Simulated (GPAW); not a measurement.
# TiSe2 (P-3m1) in GPAW: a series of runs

One crystal, TiSe2, is run at these levels: PBE, AM05; tasks: single point, electron localisation function.

The COD entry that gives the cell may itself be a prediction, so a difference from it is no test against experiment.

All numbers are computed with GPAW 26.7.0; they aren't measurements. Logs are shortened: lines on timing, memory, paths and dates and some standing lists are left out, and cuts for length are marked. The log counts tension as positive stress, the text compression.

## Step 1: Starting point

Symmetry: P-3m1, No. 164, trigonal system. The conventional cell has a = 3.536 Å, b = 3.536 Å, c = 6.004 Å, α = 90.00°, β = 90.00°, γ = 120.00°. Around Se (site symmetry 3m) lie 3 Ti at 2.55 Å. Ti (site symmetry -3m) has 6 Se at 2.55 Å as nearest neighbours.

## Step 2: Single point, PBE

File run.py:

```python
from ase.dft.bandgap import bandgap
from ase.io import read, write
from ase.units import GPa
from gpaw import GPAW, PW

atoms = read('POSCAR')

calc = GPAW(mode=PW(600),
            xc='PBE',
            kpts={'size': (9, 9, 5), 'gamma': True},
            occupations={'name': 'methfessel-paxton', 'order': 0, 'width': 0.02},
            nbands=24,
            convergence={'density': 1e-05, 'energy': 1e-05},
            maxiter=150,
            txt='gpaw.txt')
atoms.calc = calc
energy = atoms.get_potential_energy()
forces = atoms.get_forces()
stress = atoms.get_stress()
calc.write('gs.gpw')
write('result.traj', atoms)
print(f'Energy: {energy:.6f} eV')
print('Forces (eV/A):')
print(forces.round(4))
print('Stress (GPa):', (stress / GPa).round(3))
print('Fermi level:', round(calc.get_fermi_level(), 4), 'eV')
print(f'Gap: {bandgap(calc)[0]:.4f} eV, direct: {bandgap(calc, direct=True)[0]:.4f} eV')
```

File POSCAR:

```
TiSe2
1.0
    3.5360000000      0.0000000000      0.0000000000
   -1.7680000000      3.0622658278      0.0000000000
    0.0000000000      0.0000000000      6.0040000000
Se Ti
2 1
Direct
    0.6666666667      0.3333333333      0.7448000000
    0.3333333333      0.6666666667      0.2552000000
    0.0000000000      0.0000000000      0.0000000000
```

Potentials or basis: GPAW PAW data sets (gpaw-data 1.2.1), pw.

Launch:

```bash
$ OMP_NUM_THREADS=1 python run.py
```

gpaw.txt:

```text
__  _  _
 | _ |_)|_||  |
 |__||  | ||/\| - 26.7.0

Input parameters:
  mode=PW(ecut=600.0),
  convergence={'density': 1e-05, 'energy': 1e-05},
  kpts=MonkhorstPack(size=(9, 9, 5), gamma=True),
  maxiter=150,
  nbands=24,
  occupations=Occupations(name='methfessel-paxton', order=0, width=0.02),
  xc=XC(name='PBE')

Diagonalizing LCAO Hamiltonian
Converting LCAO to pw mode

            Se

         Se

       Ti

Atoms  # Å, Bohr magnetons
|   | symbol |         x |        y |        z |    initial magnetic moments |
|---|--------|-----------|----------|----------|-----------------------------|
| 0 |     Se |  1.768000 | 1.020755 | 4.471779 | ( 0.0000,  0.0000,  0.0000) |
| 1 |     Se | -0.000000 | 2.041511 | 1.532221 | ( 0.0000,  0.0000,  0.0000) |
| 2 |     Ti |  0.000000 | 0.000000 | 0.000000 | ( 0.0000,  0.0000,  0.0000) |

Unit cell  # Å
| periodic |         x |        y |        z |  lengths |     angles |
|----------|-----------|----------|----------|----------|------------|
|      yes |  3.536000 | 0.000000 | 0.000000 | 3.536000 |  90.000000 |
|      yes | -1.768000 | 3.062266 | 0.000000 | 3.536000 |  90.000000 |
|      yes |  0.000000 | 0.000000 | 6.004000 | 6.004000 | 120.000000 |

Number of symmetries: 12
Symmetry operations  # r_c * U_cc + t_c -> r_c
|    | kind |            matrix            |
|----|------|------------------------------|
|  0 |  σ   |  1, 1, 0,  0,-1, 0,  0, 0, 1 |
|  1 |  S6  |  1, 1, 0, -1, 0, 0,  0, 0,-1 |
|  2 |  E   |  1, 0, 0,  0, 1, 0,  0, 0, 1 |
|  3 |  C2  |  1, 0, 0, -1,-1, 0,  0, 0,-1 |
|  4 |  C2  |  0, 1, 0,  1, 0, 0,  0, 0,-1 |
|  5 |  C3  |  0, 1, 0, -1,-1, 0,  0, 0, 1 |
|  6 |  S6  |  0,-1, 0,  1, 1, 0,  0, 0,-1 |
|  7 |  σ   |  0,-1, 0, -1, 0, 0,  0, 0, 1 |
|  8 |  σ   | -1, 0, 0,  1, 1, 0,  0, 0, 1 |
|  9 |  i   | -1, 0, 0,  0,-1, 0,  0, 0,-1 |
| 10 |  C3  | -1,-1, 0,  1, 0, 0,  0, 0, 1 |
| 11 |  C2  | -1,-1, 0,  0, 1, 0,  0, 0,-1 |

BZ-sampling:
  Number of BZ points: 405
  Number of IBZ points: 50

  Monkhorst-Pack size: [9, 9, 5]
  Monkhorst-Pack shift: [0, 0, 0]

K-points  # in reciprocal-cell coordinates
|     |                                coordinates |     weight |
|-----|--------------------------------------------|------------|
|   0 | (  0.00000000,   0.00000000,   0.00000000) | 0.00246914 |
|   1 | (  0.00000000,   0.00000000,   0.20000000) | 0.00493827 |
|   2 | (  0.00000000,   0.00000000,   0.40000000) | 0.00493827 |
|   3 | (  0.11111111,   0.00000000,  -0.40000000) | 0.01481481 |
|   4 | (  0.11111111,   0.00000000,  -0.20000000) | 0.01481481 |
|   5 | (  0.11111111,   0.00000000,   0.00000000) | 0.01481481 |
|   6 | (  0.11111111,   0.00000000,   0.20000000) | 0.01481481 |
|   7 | (  0.11111111,   0.00000000,   0.40000000) | 0.01481481 |
|   8 | (  0.22222222,  -0.11111111,   0.00000000) | 0.01481481 |
|   9 | (  0.22222222,  -0.11111111,   0.20000000) | 0.02962963 |
| ... |                                            |            |
|  49 | (  0.44444444,   0.44444444,   0.40000000) | 0.02962963 |

Plane wave coefficients: 2193
Cutoff: 600.0 eV

Spin-components: 1 (collinear spins)
Bands:           24
Projectors:      16
Spin-degeneracy: 2
Datatype:        complex128

Parallelization:
  kpt:    1
  domain: 1
  band:   1

Density:
  Valence electrons: 24.0
  Components: 1
  Grid points: [20 20 35]
  Charge: 0.0  # |e|

Potential:
  Grid points: [20 20 35]

species:
  Se:
    name:    Selenium
    Z:       34.0
    valence: 6
    core:    28
    charge:  0.0  # [|e|]
    compensation charges:
      type: gauss
      rc: 0.27  # [Å]
      lmax: 2
    cutoffs:
      filter: 1.77  # [Å]
      core: 2.67  # [Å]
    projectors
    | kind |    occ | energy [eV] | rcut [Å] |
    |------|--------|-------------|----------|
    |   4s |  2.000 |     -17.277 |    0.847 |
    |   4p |  4.000 |      -6.512 |    1.005 |
    |    s |        |       9.935 |    0.847 |
    |    p |        |      20.699 |    1.005 |
    |    d |        |       0.000 |    0.847 |

    Using partial waves for Se as LCAO basis

  Ti:
    name:    Titanium
    Z:       22.0
    valence: 12
    core:    10
    charge:  0.0  # [|e|]
    compensation charges:
      type: gauss
      rc: 0.38  # [Å]
      lmax: 2
    cutoffs:
      filter: 2.23  # [Å]
      core: 1.02  # [Å]
    projectors
    | kind |    occ | energy [eV] | rcut [Å] |
    |------|--------|-------------|----------|
    |   3s |  2.000 |     -62.623 |    1.270 |
    |   4s |  2.000 |      -4.466 |    1.270 |
    |   3p |  6.000 |     -38.862 |    1.058 |
    |   4p |  0.000 |      -1.466 |    1.058 |
    |   3d |  2.000 |      -4.258 |    1.058 |
    |    d |        |      22.953 |    1.058 |

    Using partial waves for Ti as LCAO basis

Reference energy: -155431.078543  # eV

eigensolver:
  PPCG
  Converge bands: occupied
  niter=2

density mixing:
  MSR1-Mixer
  Pratt-step length: 0.05
  Maximum mixing coefficient: 0.75
  Old densities: 10
  SVD Regularization: 0.005
  Good broyden scale: 1.0
  Trust region scale: 1.0
  Backstep threshold: 4.0
  History deletion threshold: 6.0
  Fourier metric: weight=20.0, sigma=0.015

occupation numbers:
  Methfessel-Paxton:
    width: 0.0200  # eV
    order: 0

poisson solver:
  ecut: 4800.0  # eV

xc functional:
  name: PBE with 2 nearest neighbor stencil

convergence criteria:
- Maximum integral of absolute [dens]ity change: 1e-05 electrons / valence electron
- Maximum [total energy] change in last 3 cyles: 1e-05 eV / valence electron
- Maximum integral of absolute [eigenst]ate change: 4e-08 eV^2 / valence electron
maximum number of iterations: 150

SCF iterations
|iter     | |      energy | eigst |  dens |
|---------|-|-------------|-------|-------|
|iter:   1| |  -17.371952 | -0.10 |       |
|iter:   2| |  -17.241696 | -2.46 | -1.14 |
|iter:   3| |  -16.996101 | -2.02 | -1.20 |
|iter:   4| |  -16.989499 | -2.80 | -1.51 |
|iter:   5| |  -16.997158 | -3.34 | -1.85 |
|iter:   6| |  -16.993556 | -4.12 | -2.18 |
|iter:   7| |  -16.993569 | -5.73 | -3.07 |
|iter:   8| |  -16.993573c| -6.25 | -3.54 |
|iter:   9| |  -16.993573c| -7.76c| -4.29 |
|iter:  10| |  -16.993573c| -8.16c| -4.99 |
|iter:  11| |  -16.993573c| -8.75c| -5.68c|

Converged in 11 steps
Energy contributions relative to reference atoms: (reference = -155431.078543)

Energy contributions:
  Kinetic:          24.837329
  Coulomb:         -25.871053
  Zero:              0.014927
  External:          0.000000
  Xc:              -15.974648
  Entropy:          -0.000256
  Spinorbit:         0.000000
  ----------------------------
  Free energy:     -16.993701
  Extrapolated:    -16.993573

dipole moment: (-5.639300, -9.767554, -19.150654)  # |e|*Ang

Fermi level: 6.379
Eigenvalues  # (at kpt = [0.000, 0.000, 0.000])
| band index |      eig [eV] | occ [0-2] |
|------------|---------------|-----------|
|          0 |       -51.252 |     2.000 |
|          1 |       -27.487 |     2.000 |
|          2 |       -27.480 |     2.000 |
|          3 |       -27.480 |     2.000 |
|          4 |        -7.610 |     2.000 |
|          5 |        -6.180 |     2.000 |
[... 9 lines left out ...]
|         15 |         9.664 |     0.000 |
|         16 |         9.664 |     0.000 |
|        ... |               |           |
|         23 |        18.673 |     0.000 |

No gap
No difference between direct/indirect transitions

Forces  # eV/Ang
|        x |        y |        z |
|----------|----------|----------|
|  0.00000 |  0.00000 | -0.10152 |  # Se   0
| -0.00000 |  0.00000 |  0.10152 |  # Se   1
| -0.00000 | -0.00000 |  0.00000 |  # Ti   2

Stress tensor  # eV/Ang^3
|         x |         y |         z |
|-----------|-----------|-----------|
| -0.006290 | -0.000000 |  0.000000 |
| -0.000000 | -0.006290 | -0.000000 |
|  0.000000 | -0.000000 | -0.013436 |

# Writing to gs.gpw (mode='')
```

stdout:

```text
Energy: -16.993573 eV
Forces (eV/A):
[[ 0.      0.     -0.1015]
 [-0.      0.      0.1015]
 [-0.     -0.      0.    ]]
Stress (GPa): [-1.008 -1.008 -2.153 -0.     0.    -0.   ]
Fermi level: 6.3793 eV
Gap: 0.0000 eV, direct: 0.0000 eV
```

It took 35 s on 1 thread of Arm Neoverse V2, shared host; peak memory 0.21 GiB.

What came out:

```
Free energy            : -16.9937 eV
Pressure               : 1.4 GPa
Largest force          : 0.102 eV/Å
Band gap on the k mesh : none (metal or under the smearing width)
```

Forces on the atoms (eV/Å):
```
Se   0.000  0.000 -0.102
Se   0.000  0.000  0.102
Ti   0.000  0.000  0.000
```

Caveat: this functional lacks dispersion, which binds the layers, so the pressure and a relaxed spacing across them are unreliable.

## Step 3: Single point, PBE

run.py, as its differences from that of step 2:

```diff
@@ -10,3 +10,3 @@
             kpts={'size': (9, 9, 5), 'gamma': True},
-            occupations={'name': 'methfessel-paxton', 'order': 0, 'width': 0.02},
+            occupations={'name': 'methfessel-paxton', 'order': 0, 'width': 0.028000000000000004},
             nbands=24,
```

POSCAR is that of step 2.

Potentials or basis: GPAW PAW data sets (gpaw-data 1.2.1), pw.

Launch:

```bash
$ OMP_NUM_THREADS=1 python run.py
```

gpaw.txt:

```text
__  _  _
 | _ |_)|_||  |
 |__||  | ||/\| - 26.7.0

Input parameters:
  mode=PW(ecut=600.0),
  convergence={'density': 1e-05, 'energy': 1e-05},
  kpts=MonkhorstPack(size=(9, 9, 5), gamma=True),
  maxiter=150,
  nbands=24,
  occupations=Occupations(name='methfessel-paxton', order=0, width=0.028000000000000004),
  xc=XC(name='PBE')

Diagonalizing LCAO Hamiltonian
Converting LCAO to pw mode

            Se

         Se

       Ti

Atoms  # Å, Bohr magnetons
|   | symbol |         x |        y |        z |    initial magnetic moments |
|---|--------|-----------|----------|----------|-----------------------------|
| 0 |     Se |  1.768000 | 1.020755 | 4.471779 | ( 0.0000,  0.0000,  0.0000) |
| 1 |     Se | -0.000000 | 2.041511 | 1.532221 | ( 0.0000,  0.0000,  0.0000) |
| 2 |     Ti |  0.000000 | 0.000000 | 0.000000 | ( 0.0000,  0.0000,  0.0000) |

Unit cell  # Å
| periodic |         x |        y |        z |  lengths |     angles |
|----------|-----------|----------|----------|----------|------------|
|      yes |  3.536000 | 0.000000 | 0.000000 | 3.536000 |  90.000000 |
|      yes | -1.768000 | 3.062266 | 0.000000 | 3.536000 |  90.000000 |
|      yes |  0.000000 | 0.000000 | 6.004000 | 6.004000 | 120.000000 |

Number of symmetries: 12
Symmetry operations  # r_c * U_cc + t_c -> r_c
|    | kind |            matrix            |
|----|------|------------------------------|
|  0 |  σ   |  1, 1, 0,  0,-1, 0,  0, 0, 1 |
|  1 |  S6  |  1, 1, 0, -1, 0, 0,  0, 0,-1 |
|  2 |  E   |  1, 0, 0,  0, 1, 0,  0, 0, 1 |
|  3 |  C2  |  1, 0, 0, -1,-1, 0,  0, 0,-1 |
|  4 |  C2  |  0, 1, 0,  1, 0, 0,  0, 0,-1 |
|  5 |  C3  |  0, 1, 0, -1,-1, 0,  0, 0, 1 |
|  6 |  S6  |  0,-1, 0,  1, 1, 0,  0, 0,-1 |
|  7 |  σ   |  0,-1, 0, -1, 0, 0,  0, 0, 1 |
|  8 |  σ   | -1, 0, 0,  1, 1, 0,  0, 0, 1 |
|  9 |  i   | -1, 0, 0,  0,-1, 0,  0, 0,-1 |
| 10 |  C3  | -1,-1, 0,  1, 0, 0,  0, 0, 1 |
| 11 |  C2  | -1,-1, 0,  0, 1, 0,  0, 0,-1 |

BZ-sampling:
  Number of BZ points: 405
  Number of IBZ points: 50

  Monkhorst-Pack size: [9, 9, 5]
  Monkhorst-Pack shift: [0, 0, 0]

K-points  # in reciprocal-cell coordinates
|     |                                coordinates |     weight |
|-----|--------------------------------------------|------------|
|   0 | (  0.00000000,   0.00000000,   0.00000000) | 0.00246914 |
|   1 | (  0.00000000,   0.00000000,   0.20000000) | 0.00493827 |
|   2 | (  0.00000000,   0.00000000,   0.40000000) | 0.00493827 |
|   3 | (  0.11111111,   0.00000000,  -0.40000000) | 0.01481481 |
|   4 | (  0.11111111,   0.00000000,  -0.20000000) | 0.01481481 |
|   5 | (  0.11111111,   0.00000000,   0.00000000) | 0.01481481 |
|   6 | (  0.11111111,   0.00000000,   0.20000000) | 0.01481481 |
|   7 | (  0.11111111,   0.00000000,   0.40000000) | 0.01481481 |
|   8 | (  0.22222222,  -0.11111111,   0.00000000) | 0.01481481 |
|   9 | (  0.22222222,  -0.11111111,   0.20000000) | 0.02962963 |
| ... |                                            |            |
|  49 | (  0.44444444,   0.44444444,   0.40000000) | 0.02962963 |

[... 69 lines left out ...]
    |    d |        |      22.953 |    1.058 |

    Using partial waves for Ti as LCAO basis

Reference energy: -155431.078543  # eV

eigensolver:
  PPCG
  Converge bands: occupied
  niter=2

density mixing:
  MSR1-Mixer
  Pratt-step length: 0.05
  Maximum mixing coefficient: 0.75
  Old densities: 10
  SVD Regularization: 0.005
  Good broyden scale: 1.0
  Trust region scale: 1.0
  Backstep threshold: 4.0
  History deletion threshold: 6.0
  Fourier metric: weight=20.0, sigma=0.015

occupation numbers:
  Methfessel-Paxton:
    width: 0.0280  # eV
    order: 0

poisson solver:
  ecut: 4800.0  # eV

xc functional:
  name: PBE with 2 nearest neighbor stencil

convergence criteria:
- Maximum integral of absolute [dens]ity change: 1e-05 electrons / valence electron
- Maximum [total energy] change in last 3 cyles: 1e-05 eV / valence electron
- Maximum integral of absolute [eigenst]ate change: 4e-08 eV^2 / valence electron
maximum number of iterations: 150

SCF iterations
|iter     | |      energy | eigst |  dens |
|---------|-|-------------|-------|-------|
|iter:   1| |  -17.372005 | -0.10 |       |
|iter:   2| |  -17.241666 | -2.46 | -1.14 |
|iter:   3| |  -16.997118 | -2.03 | -1.20 |
|iter:   4| |  -16.989576 | -2.77 | -1.51 |
|iter:   5| |  -16.997623 | -3.32 | -1.84 |
|iter:   6| |  -16.993573 | -4.08 | -2.16 |
|iter:   7| |  -16.993586 | -5.74 | -3.07 |
|iter:   8| |  -16.993591c| -6.23 | -3.52 |
|iter:   9| |  -16.993591c| -7.72c| -4.28 |
|iter:  10| |  -16.993591c| -8.14c| -4.98 |
|iter:  11| |  -16.993591c| -8.73c| -5.66c|

Converged in 11 steps
Energy contributions relative to reference atoms: (reference = -155431.078543)

Energy contributions:
  Kinetic:          24.834110
  Coulomb:         -25.868147
  Zero:              0.014928
  External:          0.000000
  Xc:              -15.974255
  Entropy:          -0.000454
  Spinorbit:         0.000000
  ----------------------------
  Free energy:     -16.993818
  Extrapolated:    -16.993591

dipole moment: (-5.639298, -9.767551, -19.150649)  # |e|*Ang

Fermi level: 6.377
Eigenvalues  # (at kpt = [0.000, 0.000, 0.000])
| band index |      eig [eV] | occ [0-2] |
|------------|---------------|-----------|
|          0 |       -51.252 |     2.000 |
|          1 |       -27.487 |     2.000 |
|          2 |       -27.480 |     2.000 |
|          3 |       -27.480 |     2.000 |
|          4 |        -7.610 |     2.000 |
|          5 |        -6.180 |     2.000 |
[... 9 lines left out ...]
|         15 |         9.664 |     0.000 |
|         16 |         9.664 |     0.000 |
|        ... |               |           |
|         23 |        18.673 |     0.000 |

No gap
No difference between direct/indirect transitions

Forces  # eV/Ang
|       x |        y |        z |
|---------|----------|----------|
| 0.00000 | -0.00000 | -0.10110 |  # Se   0
| 0.00000 |  0.00000 |  0.10110 |  # Se   1
| 0.00000 |  0.00000 |  0.00000 |  # Ti   2

Stress tensor  # eV/Ang^3
|         x |         y |         z |
|-----------|-----------|-----------|
| -0.006290 | -0.000000 |  0.000000 |
|  0.000000 | -0.006290 | -0.000000 |
|  0.000000 | -0.000000 | -0.013406 |

# Writing to gs.gpw (mode='')
```

Run time: 36 s. Hardware: 1 thread of Arm Neoverse V2, shared host; peak memory 0.21 GiB.

What came out:

```
Free energy            : -16.9938 eV
Pressure               : 1.4 GPa
Largest force          : 0.101 eV/Å
Band gap on the k mesh : none (metal or under the smearing width)
```

Forces on the atoms (eV/Å):
```
Se   0.000  0.000 -0.101
Se   0.000  0.000  0.101
Ti   0.000  0.000  0.000
```

Stress tensor (GPa, compression positive):
```
1.01 0.00 0.00
0.00 1.01 0.00
0.00 0.00 2.15
```

Caveat: this functional lacks dispersion, which binds the layers, so the pressure and a relaxed spacing across them are unreliable.

(Continued in part 2 of 2.)
